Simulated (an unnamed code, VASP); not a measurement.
## One calculation of GaSe, two programs

```xyz
4
Lattice="1.8871 1.0895 8.7047 -1.8871 1.0895 8.7047 0.0000 -2.1790 8.7047" Properties=species:S:1:pos:R:3 pbc="T T T"
Ga    0.0000    0.0000   24.8916
Ga    0.0000    0.0000    1.2133
Se    0.0000    0.0000    6.3282
Se    0.0000    0.0000   11.0730
```

Measurements of this composition are mostly on another form, of space group No. 187.

Alike in both runs: task single point; functional PBE; k mesh 9 × 9 × 9; occupations gaussian, width 0.02 eV; no spin polarisation.

|  | VASP | unnamed code |
| --- | --- | --- |
| version | VASP 6.6.1 | unnamed code |
| potentials or method | VASP PAW PBE potentials, release 64 (Ga_d, Se) | scalar-relativistic, plane waves, PAW |
| plane-wave cutoff (eV) | 520 | 420 |
| valence electrons in the cell | 38 | 58 |

|  | VASP | unnamed code | unnamed code less VASP |
| --- | --- | --- | --- |
| gap on the k mesh at the Fermi level (eV) | 1.37 | 1.38 | +0.016 |
| least direct gap on the mesh (eV) | 1.39 | 1.40 | +0.014 |
| pressure (GPa) | 2.0 | 1.9 | -0.14 |
| rms of the force components (eV/Å) | 0.129 | 0.116 | -0.0127 |

Atom by atom the forces differ by 0.014 eV/Å (rms over components). With one functional, cell and mesh, what is left measures potentials, basis and numerics. The two sets of potentials don't hold the same shells in valence.

Caveats: an odd mesh through Γ misses points on the zone boundary, where band edges often lie. PBE gaps usually lie below the measured ones, often by a third to a half.
